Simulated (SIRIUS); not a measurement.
Input of a SIRIUS 7.12.0 run:

The input sirius.json:

```json
{
  "control": {
    "processing_unit": "cpu",
    "std_evp_solver_name": "lapack",
    "gen_evp_solver_name": "lapack",
    "verbosity": 2,
    "print_forces": true,
    "ortho_rf": true,
    "use_second_variation": true,
    "rmt_max": 3.0,
    "num_bands_to_print": 24,
    "save_wf": true
  },
  "parameters": {
    "electronic_structure_method": "full_potential_lapwlo",
    "xc_functionals": ["XC_GGA_X_PBE_SOL", "XC_GGA_C_PBE_SOL"],
    "core_relativity": "dirac",
    "valence_relativity": "iora",
    "num_fv_states": 49,
    "smearing": "fermi_dirac",
    "smearing_width": 0.0018374661,
    "pw_cutoff": 20,
    "gk_cutoff": 3.5,
    "lmax_apw": 11,
    "lmax_rho": 8,
    "lmax_pot": 8,
    "num_mag_dims": 0,
    "auto_rmt": 0,
    "ngridk": [7, 7, 4],
    "shiftk": [0, 0, 0],
    "num_dft_iter": 80,
    "energy_tol": 1e-07,
    "density_tol": 1e-05,
    "use_symmetry": true
  },
  "settings": {"tol_ne": 1e-10},
  "iterative_solver": {"type": "exact"},
  "mixer": {"type": "anderson", "beta": 0.5, "max_history": 8},
  "unit_cell": {
    "lattice_vectors": [[8.1440112344, 0.0, 0.0], [-4.0720056172, 7.0529206177, 0.0], [0.0, 0.0, 12.8648269044]],
    "atom_types": ["Bi", "Br", "Te"],
    "atom_files": {"Bi": "Bi.json", "Br": "Br.json", "Te": "Te.json"},
    "atoms": {
      "Bi": [[0.0, 0.0, 0.00614795]],
      "Br": [[0.6666666667, 0.3333333333, 0.73292006]],
      "Te": [[0.3333333333, 0.6666666667, 0.26093199]]
    }
  }
}
```

File Bi.json:

```json
{
  "name": "bismuth",
  "symbol": "Bi",
  "number": 83,
  "mass": 208.9804,
  "rmin": 1e-06,
  "rmt": 2.65,
  "nrmt": 800,
  "rinf": 15.61,
  "core": "1s2s2p3s3p3d4s4p4d5s",
  "valence": [
    {"basis": [{"enu": -0.1, "dme": 0, "n": 0, "auto": 0}, {"enu": -0.1, "dme": 1, "n": 0, "auto": 0}]},
    {"l": 0, "n": 1, "basis": [{"enu": -0.1324, "dme": 0, "n": 0, "auto": 0}]},
    {"l": 1, "n": 2, "basis": [{"enu": 0.0, "dme": 0, "n": 0, "auto": 0}]},
    {"l": 2, "n": 3, "basis": [{"enu": 0.0, "dme": 0, "n": 0, "auto": 0}]},
    {"l": 3, "n": 4, "basis": [{"enu": 0.0, "dme": 0, "n": 0, "auto": 0}]},
    {"l": 4, "n": 5, "basis": [{"enu": 0.0, "dme": 0, "n": 0, "auto": 0}]}
  ],
  "lo": [
    {
      "l": 0,
      "basis": [{"enu": -0.1324, "dme": 0, "n": 0, "auto": 0}, {"enu": -0.1324, "dme": 1, "n": 0, "auto": 0}]
    },
    {
      "l": 0,
      "basis": [{"enu": -0.1324, "dme": 1, "n": 0, "auto": 0}, {"enu": -0.1324, "dme": 2, "n": 0, "auto": 0}]
    },
    {
      "l": 0,
      "basis": [{"enu": -0.1324, "dme": 0, "n": 0, "auto": 0}, {"enu": 1.5764, "dme": 0, "n": 0, "auto": 0}]
    },
    {"l": 1, "basis": [{"enu": 0.0, "dme": 0, "n": 0, "auto": 0}, {"enu": 0.0, "dme": 1, "n": 0, "auto": 0}]},
    {
      "l": 1,
      "basis": [{"enu": -3.3423, "dme": 0, "n": 5, "auto": 1}, {"enu": -3.3423, "dme": 1, "n": 5, "auto": 1}]
    },
    {"l": 1, "basis": [{"enu": -3.3423, "dme": 1, "n": 5, "auto": 1}, {"enu": 0.0, "dme": 0, "n": 0, "auto": 0}]},
    {"l": 1, "basis": [{"enu": 0.0, "dme": 0, "n": 0, "auto": 0}, {"enu": 2.6201, "dme": 0, "n": 0, "auto": 0}]},
    {"l": 2, "basis": [{"enu": 0.0, "dme": 0, "n": 0, "auto": 0}, {"enu": 0.0, "dme": 1, "n": 0, "auto": 0}]},
    {
      "l": 2,
      "basis": [{"enu": -0.8265, "dme": 0, "n": 5, "auto": 1}, {"enu": -0.8265, "dme": 1, "n": 5, "auto": 1}]
    },
    {"l": 2, "basis": [{"enu": -0.8265, "dme": 1, "n": 5, "auto": 1}, {"enu": 0.0, "dme": 0, "n": 0, "auto": 0}]},
    {"l": 2, "basis": [{"enu": 0.0, "dme": 0, "n": 0, "auto": 0}, {"enu": 2.9619, "dme": 0, "n": 0, "auto": 0}]},
    {"l": 3, "basis": [{"enu": 0.0, "dme": 0, "n": 0, "auto": 0}, {"enu": 0.0, "dme": 1, "n": 0, "auto": 0}]},
    {
      "l": 3,
      "basis": [{"enu": -5.4629, "dme": 0, "n": 4, "auto": 1}, {"enu": -5.4629, "dme": 1, "n": 4, "auto": 1}]
    },
    {"l": 3, "basis": [{"enu": -5.4629, "dme": 1, "n": 4, "auto": 1}, {"enu": 0.0, "dme": 0, "n": 0, "auto": 0}]},
    {"l": 3, "basis": [{"enu": 0.0, "dme": 0, "n": 0, "auto": 0}, {"enu": 3.3037, "dme": 0, "n": 0, "auto": 0}]},
    {"l": 4, "basis": [{"enu": 0.0, "dme": 0, "n": 0, "auto": 0}, {"enu": 0.0, "dme": 1, "n": 0, "auto": 0}]},
    {"l": 4, "basis": [{"enu": 0.0, "dme": 0, "n": 0, "auto": 0}, {"enu": 2.7341, "dme": 0, "n": 0, "auto": 0}]}
  ],
  "free_atom": [... radial grid and density of the free atom, the start of the SCF ...]
}
```

Br.json

```json
{
  "name": "bromine",
  "symbol": "Br",
  "number": 35,
  "mass": 79.904,
  "rmin": 1e-06,
  "rmt": 2.4,
  "nrmt": 800,
  "rinf": 12.55,
  "core": "1s2s2p3s",
  "valence": [
    {"basis": [{"enu": -0.1, "dme": 0, "n": 0, "auto": 0}, {"enu": -0.1, "dme": 1, "n": 0, "auto": 0}]},
    {"l": 0, "n": 1, "basis": [{"enu": -0.1755, "dme": 0, "n": 0, "auto": 0}]},
    {"l": 1, "n": 2, "basis": [{"enu": 0.0, "dme": 0, "n": 0, "auto": 0}]},
    {"l": 2, "n": 3, "basis": [{"enu": 0.0, "dme": 0, "n": 0, "auto": 0}]},
    {"l": 3, "n": 4, "basis": [{"enu": 0.0, "dme": 0, "n": 0, "auto": 0}]}
  ],
  "lo": [
    {
      "l": 0,
      "basis": [{"enu": -0.1755, "dme": 0, "n": 0, "auto": 0}, {"enu": -0.1755, "dme": 1, "n": 0, "auto": 0}]
    },
    {
      "l": 0,
      "basis": [{"enu": -0.1755, "dme": 1, "n": 0, "auto": 0}, {"enu": -0.1755, "dme": 2, "n": 0, "auto": 0}]
    },
    {
      "l": 0,
      "basis": [{"enu": -0.1755, "dme": 0, "n": 0, "auto": 0}, {"enu": 1.9078, "dme": 0, "n": 0, "auto": 0}]
    },
    {"l": 1, "basis": [{"enu": 0.0, "dme": 0, "n": 0, "auto": 0}, {"enu": 0.0, "dme": 1, "n": 0, "auto": 0}]},
    {"l": 1, "basis": [{"enu": 0.0, "dme": 1, "n": 0, "auto": 0}, {"enu": 0.0, "dme": 2, "n": 0, "auto": 0}]},
    {
      "l": 1,
      "basis": [{"enu": -6.0636, "dme": 0, "n": 3, "auto": 1}, {"enu": -6.0636, "dme": 1, "n": 3, "auto": 1}]
    },
    {"l": 1, "basis": [{"enu": 0.0, "dme": 0, "n": 0, "auto": 0}, {"enu": 2.3958, "dme": 0, "n": 0, "auto": 0}]},
    {"l": 2, "basis": [{"enu": 0.0, "dme": 0, "n": 0, "auto": 0}, {"enu": 0.0, "dme": 1, "n": 0, "auto": 0}]},
    {
      "l": 2,
      "basis": [{"enu": -2.1702, "dme": 0, "n": 3, "auto": 1}, {"enu": -2.1702, "dme": 1, "n": 3, "auto": 1}]
    },
    {"l": 2, "basis": [{"enu": -2.1702, "dme": 1, "n": 3, "auto": 1}, {"enu": 0.0, "dme": 0, "n": 0, "auto": 0}]},
    {"l": 2, "basis": [{"enu": 0.0, "dme": 0, "n": 0, "auto": 0}, {"enu": 3.6111, "dme": 0, "n": 0, "auto": 0}]},
    {"l": 3, "basis": [{"enu": 0.0, "dme": 0, "n": 0, "auto": 0}, {"enu": 0.0, "dme": 1, "n": 0, "auto": 0}]},
    {"l": 3, "basis": [{"enu": 0.0, "dme": 0, "n": 0, "auto": 0}, {"enu": 3.0208, "dme": 0, "n": 0, "auto": 0}]}
  ],
  "free_atom": [... radial grid and density of the free atom, the start of the SCF ...]
}
```

The input Te.json:

```json
{
  "name": "tellurium",
  "symbol": "Te",
  "number": 52,
  "mass": 127.6,
  "rmin": 1e-06,
  "rmt": 2.54,
  "nrmt": 800,
  "rinf": 14.28,
  "core": "1s2s2p3s3p3d",
  "valence": [
    {"basis": [{"enu": -0.1, "dme": 0, "n": 0, "auto": 0}, {"enu": -0.1, "dme": 1, "n": 0, "auto": 0}]},
    {"l": 0, "n": 1, "basis": [{"enu": -0.1191, "dme": 0, "n": 0, "auto": 0}]},
    {"l": 1, "n": 2, "basis": [{"enu": 0.0, "dme": 0, "n": 0, "auto": 0}]},
    {"l": 2, "n": 3, "basis": [{"enu": 0.0, "dme": 0, "n": 0, "auto": 0}]},
    {"l": 3, "n": 4, "basis": [{"enu": 0.0, "dme": 0, "n": 0, "auto": 0}]}
  ],
  "lo": [
    {
      "l": 0,
      "basis": [{"enu": -0.1191, "dme": 0, "n": 0, "auto": 0}, {"enu": -0.1191, "dme": 1, "n": 0, "auto": 0}]
    },
    {
      "l": 0,
      "basis": [{"enu": -5.7839, "dme": 0, "n": 4, "auto": 1}, {"enu": -5.7839, "dme": 1, "n": 4, "auto": 1}]
    },
    {
      "l": 0,
      "basis": [{"enu": -5.7839, "dme": 1, "n": 4, "auto": 1}, {"enu": -0.1191, "dme": 0, "n": 0, "auto": 0}]
    },
    {
      "l": 0,
      "basis": [{"enu": -0.1191, "dme": 0, "n": 0, "auto": 0}, {"enu": 2.3609, "dme": 0, "n": 0, "auto": 0}]
    },
    {"l": 1, "basis": [{"enu": 0.0, "dme": 0, "n": 0, "auto": 0}, {"enu": 0.0, "dme": 1, "n": 0, "auto": 0}]},
    {
      "l": 1,
      "basis": [{"enu": -3.966, "dme": 0, "n": 4, "auto": 1}, {"enu": -3.966, "dme": 1, "n": 4, "auto": 1}]
    },
    {"l": 1, "basis": [{"enu": -3.966, "dme": 1, "n": 4, "auto": 1}, {"enu": 0.0, "dme": 0, "n": 0, "auto": 0}]},
    {"l": 1, "basis": [{"enu": 0.0, "dme": 0, "n": 0, "auto": 0}, {"enu": 2.852, "dme": 0, "n": 0, "auto": 0}]},
    {"l": 2, "basis": [{"enu": 0.0, "dme": 0, "n": 0, "auto": 0}, {"enu": 0.0, "dme": 1, "n": 0, "auto": 0}]},
    {
      "l": 2,
      "basis": [{"enu": -1.3102, "dme": 0, "n": 4, "auto": 1}, {"enu": -1.3102, "dme": 1, "n": 4, "auto": 1}]
    },
    {"l": 2, "basis": [{"enu": -1.3102, "dme": 1, "n": 4, "auto": 1}, {"enu": 0.0, "dme": 0, "n": 0, "auto": 0}]},
    {"l": 2, "basis": [{"enu": 0.0, "dme": 0, "n": 0, "auto": 0}, {"enu": 3.224, "dme": 0, "n": 0, "auto": 0}]},
    {"l": 3, "basis": [{"enu": 0.0, "dme": 0, "n": 0, "auto": 0}, {"enu": 0.0, "dme": 1, "n": 0, "auto": 0}]},
    {"l": 3, "basis": [{"enu": 0.0, "dme": 0, "n": 0, "auto": 0}, {"enu": 2.697, "dme": 0, "n": 0, "auto": 0}]}
  ],
  "free_atom": [... radial grid and density of the free atom, the start of the SCF ...]
}
```

Contents of sirius_start.json:

```json
{
  "control": {
    "processing_unit": "cpu",
    "std_evp_solver_name": "lapack",
    "gen_evp_solver_name": "lapack",
    "verbosity": 1,
    "print_forces": false,
    "ortho_rf": true,
    "use_second_variation": true,
    "rmt_max": 3.0,
    "num_bands_to_print": 24,
    "save_wf": false
  },
  "parameters": {
    "electronic_structure_method": "full_potential_lapwlo",
    "xc_functionals": ["XC_LDA_X", "XC_LDA_C_PW"],
    "core_relativity": "dirac",
    "valence_relativity": "iora",
    "num_fv_states": 49,
    "smearing": "fermi_dirac",
    "smearing_width": 0.0055123983,
    "pw_cutoff": 20,
    "gk_cutoff": 2.8,
    "lmax_apw": 11,
    "lmax_rho": 8,
    "lmax_pot": 8,
    "num_mag_dims": 0,
    "auto_rmt": 0,
    "ngridk": [3, 3, 2],
    "shiftk": [0, 0, 0],
    "num_dft_iter": 30,
    "energy_tol": 0.01,
    "density_tol": 0.05,
    "use_symmetry": true
  },
  "settings": {"tol_ne": 1e-10},
  "iterative_solver": {"type": "exact"},
  "mixer": {"type": "anderson", "beta": 0.5, "max_history": 8},
  "unit_cell": {
    "lattice_vectors": [[8.1440112344, 0.0, 0.0], [-4.0720056172, 7.0529206177, 0.0], [0.0, 0.0, 12.8648269044]],
    "atom_types": ["Bi", "Br", "Te"],
    "atom_files": {"Bi": "Bi.json", "Br": "Br.json", "Te": "Te.json"},
    "atoms": {
      "Bi": [[0.0, 0.0, 0.00614795]],
      "Br": [[0.6666666667, 0.3333333333, 0.73292006]],
      "Te": [[0.3333333333, 0.6666666667, 0.26093199]]
    }
  }
}
```

Contents of sirius_bands.json:

```json
{
  "control": {
    "processing_unit": "cpu",
    "std_evp_solver_name": "lapack",
    "gen_evp_solver_name": "lapack",
    "verbosity": 2,
    "print_forces": true,
    "ortho_rf": true,
    "use_second_variation": true,
    "rmt_max": 3.0,
    "num_bands_to_print": 24,
    "save_wf": true
  },
  "parameters": {
    "electronic_structure_method": "full_potential_lapwlo",
    "xc_functionals": ["XC_GGA_X_PBE_SOL", "XC_GGA_C_PBE_SOL"],
    "core_relativity": "dirac",
    "valence_relativity": "iora",
    "num_fv_states": 49,
    "smearing": "fermi_dirac",
    "smearing_width": 0.0018374661,
    "pw_cutoff": 20,
    "gk_cutoff": 3.5,
    "lmax_apw": 11,
    "lmax_rho": 8,
    "lmax_pot": 8,
    "num_mag_dims": 0,
    "auto_rmt": 0,
    "ngridk": [7, 7, 4],
    "shiftk": [0, 0, 0],
    "num_dft_iter": 80,
    "energy_tol": 1e-07,
    "density_tol": 1e-05,
    "use_symmetry": true
  },
  "settings": {"tol_ne": 1e-10},
  "iterative_solver": {"type": "exact"},
  "mixer": {"type": "anderson", "beta": 0.5, "max_history": 8},
  "unit_cell": {
    "lattice_vectors": [[8.1440112344, 0.0, 0.0], [-4.0720056172, 7.0529206177, 0.0], [0.0, 0.0, 12.8648269044]],
    "atom_types": ["Bi", "Br", "Te"],
    "atom_files": {"Bi": "Bi.json", "Br": "Br.json", "Te": "Te.json"},
    "atoms": {
      "Bi": [[0.0, 0.0, 0.00614795]],
      "Br": [[0.6666666667, 0.3333333333, 0.73292006]],
      "Te": [[0.3333333333, 0.6666666667, 0.26093199]]
    }
  },
  "kpoints_rel": {
    "G": [0.0, 0.0, 0.0],
    "A": [0.0, 0.0, 0.5],
    "H": [0.3333333333, 0.3333333333, 0.5],
    "K": [0.3333333333, 0.3333333333, 0.0],
    "L": [0.5, 0.0, 0.5],
    "M": [0.5, 0.0, 0.0]
  },
  "kpoints_path": ["G", "M", "K", "G", "A", "L", "H", "A"]
}
```

Potentials or basis: all-electron FP-LAPW, apw+lo standard.

Run with:

```bash
$ OMP_NUM_THREADS=1 sirius.scf --input=sirius_start.json --output=start.json
$ OMP_NUM_THREADS=1 sirius.scf --input=sirius.json --output=output.json --task=1
$ OMP_NUM_THREADS=1 sirius.scf --input=sirius_bands.json --output=bands_out.json --task=2
```

Q: Predict the band gap on the k mesh.

A: 1.22 eV, direct.

Q: Predict the largest force.

A: 0.112 eV/Å.

Q: Estimate the band gap along the path.

A: 1.17 eV, indirect (least direct gap 1.22 eV).

Levels at the corners of the path, in eV from the valence-band top:
```
point  band 39  band 40  band 41  band 42  band 43  band 44
    Γ    -0.75    -0.56    -0.56     1.57     2.41     2.41
    M    -1.94    -0.93    -0.61     1.95     3.04     3.97
    K    -2.04    -1.66    -1.06     3.28     3.94     3.97
    Γ    -0.75    -0.56    -0.56     1.57     2.41     2.41
    A    -0.47    -0.47    -0.05     1.17     2.23     2.23
    L    -1.50    -1.23    -1.08     2.55     2.88     3.46
    H    -1.22    -0.82    -0.48     2.24     3.11     3.51
    A    -0.47    -0.47    -0.05     1.17     2.23     2.23
```

Caveat: spin-orbit coupling is left out, which as a rule narrows the gap of such compounds by several tenths of an eV.

**Experimental background.**

From “Strongly spin-orbit coupled two-dimensional electron gas emerging near the surface of polar semiconductors”, 2012, arxiv:1212.1552, for a bulk crystal of BiTeBr: band gap 0.6 eV (optical).

Against the measured gap of BiTeBr, 0.6 eV (optical; quoted in “Strongly spin-orbit coupled two-dimensional electron gas emerging near the surface of polar semiconductors”, 2012, arxiv:1212.1552), the calculated 1.17 eV is off by +0.57 eV. Spin-orbit coupling on Bi, Br, Te is left out. The value is that of PBEsol, without temperature or zero-point motion. The cell is a database's relaxed one, not the measured one, which moves gaps too.

Time and hardware: the PBEsol band structure behind this (3 atoms in its input) took 7.2 min (wall time) on one thread of Arm Neoverse V1. The host was shared with other jobs.
